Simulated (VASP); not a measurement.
# Oxides: density of states

LDA, VASP 6.6.1. ENCUT (eV): 640. Cutoff, mesh and other numerical settings are chosen for each system.

| System | Space group | Gap on the mesh (eV) |
|---|---|---|
| SnO₂ | P4_2/mnm | 1.170 |
| BaTiO₃ | R3m | 2.295 |
| La₂O₃ | P-3m1 | 3.742 |
| PbO | P4/nmm | 1.093 |
| SiO₂ | P3_121 | 5.710 |

Limits: Spin-orbit coupling is left out, which matters most with heavy elements.

## Input for PbO (P4/nmm)

INCAR.step1:
```
SYSTEM = PbO
  ALGO = Normal
  EDIFF = 1E-6
  EFERMI = MIDGAP
  ENCUT = 640
  GGA = CA
  GGA_COMPAT = .False.
  ISMEAR = 0
  KPAR = 4
  LASPH = .True.
  LCHARG = .True.
  LREAL = .False.
  LWAVE = .False.
  NBANDS = 40
  NELM = 120
  PREC = Accurate
  SIGMA = 0.03
```

INCAR.step2, as INCAR.step1 but for:
```
- ISMEAR = 0
- LCHARG = .True.
- SIGMA = 0.03
+ EMAX = 13.2901
+ EMIN = -8.7099
+ ICHARG = 11
+ ISMEAR = -5
+ LCHARG = .False.
+ LORBIT = 11
+ NEDOS = 4001
```

KPOINTS.step1:
```
k-points
0
Gamma
  6 6 5
```

KPOINTS.step2:
```
Automatic mesh
0
Gamma
  16 16 13
  0 0 0
```

POSCAR:
```
PbO
1.0
    3.9900000000      0.0000000000      0.0000000000
    0.0000000000      3.9900000000      0.0000000000
    0.0000000000      0.0000000000      5.0100000000
Pb O
2 2
Direct
    0.5000000000      0.0000000000      0.7600000000
    0.0000000000      0.5000000000      0.2400000000
    0.5000000000      0.5000000000      0.0000000000
    0.0000000000      0.0000000000      0.0000000000
```

Commands (each step's output is kept before the next begins):
```
cat potpaw_LDA.64/Pb_d/POTCAR potpaw_LDA.64/O/POTCAR > POTCAR
cp INCAR.step1 INCAR
cp KPOINTS.step1 KPOINTS
mpirun -np 4 vasp_std > vasp.out
cp INCAR.step2 INCAR
cp KPOINTS.step2 KPOINTS
mpirun -np 4 vasp_std > vasp.out
```

Cost: 5 timed runs behind this (inputs of 4 to 9 atoms) took 75 s to 3.4 min of wall time each (median 2 min), on 4 to 8 MPI ranks of Intel Xeon 6975P-C (Granite Rapids) or Intel Xeon Platinum 8259CL (Skylake/Cascade Lake). The hosts were shared with other jobs, which can slow a run.
